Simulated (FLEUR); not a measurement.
# In3Cu: equation of state with LDA

Crystal: In3Cu.

```
In Cu
1.0
     4.48277    0.00000    0.00000
     0.00000    4.48277    0.00000
     0.00000    0.00000    4.48277
In Cu
3 1
Direct
  0.50000 0.50000 0.00000
  0.50000 0.00000 0.50000
  0.00000 0.50000 0.50000
  0.00000 0.00000 0.00000
```

The cell comes from a database or a generator and needn't be the stable form of this composition.

| Property | Result |
| --- | --- |
| Program | FLEUR MaX-R8.1 (later development tree) |
| Task | equation of state |
| Functional | LDA |
| Potentials or basis | all-electron |
| Basis | FLAPW |
| Kmax | 4.1 1/bohr |
| k mesh | 6 × 6 × 6 |
| Occupations | fermi-dirac, width 0.05 eV |
| Spin | no spin polarisation |
| Gmax | 12.7 1/bohr |
| Muffin-tin radii | In 2.66, Cu 2.66 bohr |
| lmax | In 10, Cu 10 |
| lnonsphr | In 10, Cu 10 |
| Local orbitals a species | In 5, Cu 5 |

```
Equilibrium volume : 20.44 Å³/atom (rough: see the caveat)
Bulk modulus       : 68 GPa (rough)
```

Energy against volume, from the lowest point:
```csv
volume (Å³/atom),energy (meV/atom)
21.169,0.00
21.620,7.65
22.521,31.12
23.421,63.16
23.872,81.62
```

Caveat: the minimum lies near or beyond the end of the volumes run.
